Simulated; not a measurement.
A relaxation computed with an electronic-structure code, from input to last step.

```yaml
crystal:
  lattice:
    - [2.6888421947, 1.5524037649, 4.4940345138]
    - [-2.6888421947, 1.5524037649, 4.4940345138]
    - [0.0, -3.1048075299, 4.4940345138]
  atoms:
    - { symbol: In, position: [0.5, 0.5, 0.5] }
    - { symbol: In, position: [0.0, 0.0, 0.0] }
    - { symbol: Ni, position: [0.5, 0.0, 0.0] }
    - { symbol: Ni, position: [0.0, 0.5, 0.0] }
    - { symbol: Ni, position: [0.0, 0.0, 0.5] }
    - { symbol: S, position: [0.72308081, 0.72308081, 0.72308081] }
    - { symbol: S, position: [0.27691919, 0.27691919, 0.27691919] }
basis:
  ecutwfc: 420
kpoints:
  mp_grid: { grid: [12, 12, 12] }
hamiltonian:
  xc: pbe
scf:
  occupations: { method: gaussian, width: 0.1 }
output:
  forces: true
  stress: true
  eigenvalues: true
  write_density: true
  write_potential: true
  elf: true
  volumetric_format: npy
relax:
  adjacent_minimum: "off"
  f_tol: 0.005
  max_steps: 80
  cell: { stress_tol: 0.05 }
```

```bash
dft run input.yaml --threads 2 --pin off --max-ram 5120MiB --backend cpu --events-out ev --progress --plain --runs-dir out
```

Method: DFT PBE, scalar-relativistic, plane waves, PAW.

Of 5 frames 5 are shown, positions in Å and forces in eV/Å; the SCF threshold varies from step to step. Steps run on the plane waves of an earlier cell, with a Pulay correction in the pressure. The basis is chosen afresh for the last frame, the zero of the energies, and at times for earlier ones too; energy and pressure step there, also at an unchanged geometry. Spin polarisation was left out; whether the Ni atoms would carry moments isn't shown by this run.

```xyz
7
Lattice="2.6888 1.5524 4.4940 -2.6888 1.5524 4.4940 0.0000 -3.1048 4.4940" Properties=species:S:1:pos:R:3:forces:R:3 pbc="T T T" step=1 free_energy_over_end_meV_per_atom=5.36 pressure_GPa=3.43
In    0.0000    0.0000    6.7411    0.0000    0.0000    0.0000
In    0.0000    0.0000    0.0000    0.0000    0.0000    0.0000
Ni    1.3444    0.7762    2.2470    0.0000    0.0000    0.0000
Ni   -1.3444    0.7762    2.2470    0.0000    0.0000    0.0000
Ni    0.0000   -1.5524    2.2470    0.0000    0.0000    0.0000
S     0.0000    0.0000    9.7486    0.0000    0.0000   -0.3228
S     0.0000    0.0000    3.7335    0.0000    0.0000    0.3228
7
Lattice="2.7179 1.5692 4.5762 -2.7179 1.5692 4.5762 0.0000 -3.1383 4.5762" Properties=species:S:1:pos:R:3:forces:R:3 pbc="T T T" step=2 free_energy_over_end_meV_per_atom=0.98 pressure_GPa=0.18
In    0.0000    0.0000    6.8644    0.0000    0.0000    0.0000
In    0.0000    0.0000    0.0000    0.0000    0.0000    0.0000
Ni    1.3589    0.7846    2.2881    0.0000    0.0000    0.0000
Ni   -1.3589    0.7846    2.2881    0.0000    0.0000    0.0000
Ni    0.0000   -1.5692    2.2881    0.0000    0.0000    0.0000
S     0.0000    0.0000    9.9574    0.0000    0.0000   -0.2503
S     0.0000    0.0000    3.7713    0.0000    0.0000    0.2503
7
Lattice="2.7185 1.5695 4.5508 -2.7185 1.5695 4.5508 0.0000 -3.1390 4.5508" Properties=species:S:1:pos:R:3:forces:R:3 pbc="T T T" step=3 free_energy_over_end_meV_per_atom=0.17 pressure_GPa=-0.02
In    0.0000    0.0000    6.8261    0.0000    0.0000    0.0000
In    0.0000    0.0000    0.0000    0.0000    0.0000    0.0000
Ni    1.3592    0.7848    2.2754    0.0000    0.0000    0.0000
Ni   -1.3592    0.7848    2.2754    0.0000    0.0000    0.0000
Ni    0.0000   -1.5695    2.2754    0.0000    0.0000    0.0000
S     0.0000    0.0000    9.8813    0.0000    0.0000   -0.0101
S     0.0000    0.0000    3.7710    0.0000    0.0000    0.0101
7
Lattice="2.7184 1.5695 4.5484 -2.7184 1.5695 4.5484 0.0000 -3.1390 4.5484" Properties=species:S:1:pos:R:3:forces:R:3 pbc="T T T" step=4 free_energy_over_end_meV_per_atom=0.16 pressure_GPa=0.00
In    0.0000    0.0000    6.8226    0.0000    0.0000    0.0000
In    0.0000    0.0000    0.0000    0.0000    0.0000    0.0000
Ni    1.3592    0.7847    2.2742    0.0000    0.0000    0.0000
Ni   -1.3592    0.7847    2.2742    0.0000    0.0000    0.0000
Ni    0.0000   -1.5695    2.2742    0.0000    0.0000    0.0000
S     0.0000    0.0000    9.8748    0.0000    0.0000    0.0010
S     0.0000    0.0000    3.7703    0.0000    0.0000   -0.0010
7
Lattice="2.7184 1.5695 4.5484 -2.7184 1.5695 4.5484 0.0000 -3.1390 4.5484" Properties=species:S:1:pos:R:3:forces:R:3 pbc="T T T" step=5 free_energy_over_end_meV_per_atom=0.00 pressure_GPa=-0.01
In    0.0000    0.0000    6.8226    0.0000    0.0000    0.0000
In    0.0000    0.0000    0.0000    0.0000    0.0000    0.0000
Ni    1.3592    0.7847    2.2742    0.0000    0.0000    0.0000
Ni   -1.3592    0.7847    2.2742    0.0000    0.0000    0.0000
Ni    0.0000   -1.5695    2.2742    0.0000    0.0000    0.0000
S     0.0000    0.0000    9.8748    0.0000    0.0000    0.0012
S     0.0000    0.0000    3.7703    0.0000    0.0000   -0.0012
```

The run took 4 min on 2 threads of Arm Neoverse V1 (shared host), peak memory 1.1 GiB.